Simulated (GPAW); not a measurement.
Wanted: an ASE script for a GPAW 26.7.0 run.

```
Task                : relaxation of cell and atoms
Functional          : PBE
Dispersion          : D3(BJ)
Potentials or basis : GPAW PAW data sets (gpaw-data 1.2.1)
Cutoff              : 600 eV
Basis               : pw
k mesh              : 8 × 8 × 8
Occupations         : fermi-dirac, width 0.05 eV
Spin                : no spin polarisation
Maxiter             : 150
Optimizer           : BFGS
Fmax                : 0.02 eV/Å
Max steps           : 100
```

The structure of Ge lies in POSCAR:

```
Ge
1.0
   -2.5744897190      2.5744897190      1.3974126432
    2.5744897190     -2.5744897190      1.3974126432
    2.5744897190      2.5744897190     -1.3974126432
Ge
2
Direct
    0.5000000000      0.5000000000      0.0000000000
    0.2500000000      0.7500000000      0.5000000000
```

This isn't the form of Ge at room conditions, which is diamond.

The input as run:

run.py

```python
from ase.calculators.mixing import SumCalculator
from ase.filters import FrechetCellFilter
from ase.io import read, write
from ase.optimize import BFGS
from dftd3.ase import DFTD3
from gpaw import GPAW, PW

atoms = read('POSCAR')

calc = GPAW(mode=PW(600),
            xc='PBE',
            kpts={'size': (8, 8, 8), 'gamma': True},
            occupations={'name': 'fermi-dirac', 'width': 0.05},
            nbands=11,
            convergence={'density': 1e-05, 'energy': 1e-05},
            maxiter=150,
            txt='gpaw.txt')
atoms.calc = SumCalculator([calc, DFTD3(method='pbe', damping='d3bj')])
opt = BFGS(FrechetCellFilter(atoms), trajectory='relax.traj', logfile='-')
done = opt.run(fmax=0.02, steps=100)
calc.write('gs.gpw')
write('result.traj', atoms)
print('Converged:', done)
print('Cell:', atoms.cell.cellpar().round(4))
print('Volume:', round(atoms.get_volume(), 4))
print(atoms.get_scaled_positions().round(5))
```

Potentials or basis: GPAW PAW data sets (gpaw-data 1.2.1), pw.

The run is started by

```console
$ OMP_NUM_THREADS=1 python run.py
```

Results of the run:

- Relaxed volume: 18.53 Å³/atom
- Relaxed cell: a = 3.862 Å, b = 3.862 Å, c = 3.862 Å, α = 98.04°, β = 98.04°, γ = 136.07°
- Space group after relaxing (to 0.05 Å): I4_1/amd (No. 141)
- Energy gained by relaxing: 7.4 meV/atom
- Ionic steps: 7
- Pressure after relaxing: 0.0 GPa
- Band gap on the k mesh: none (metal or under the smearing width)
- Dispersion energy per atom: -0.359 eV

Caveat: the real-space grid changes only in steps as the cell moves; pairwise dispersion overbinds metals, which lowers pressure and volume.

Wall time 94 s on 1 thread of Arm Neoverse V1, with other jobs on the host, peak memory 0.23 GiB.
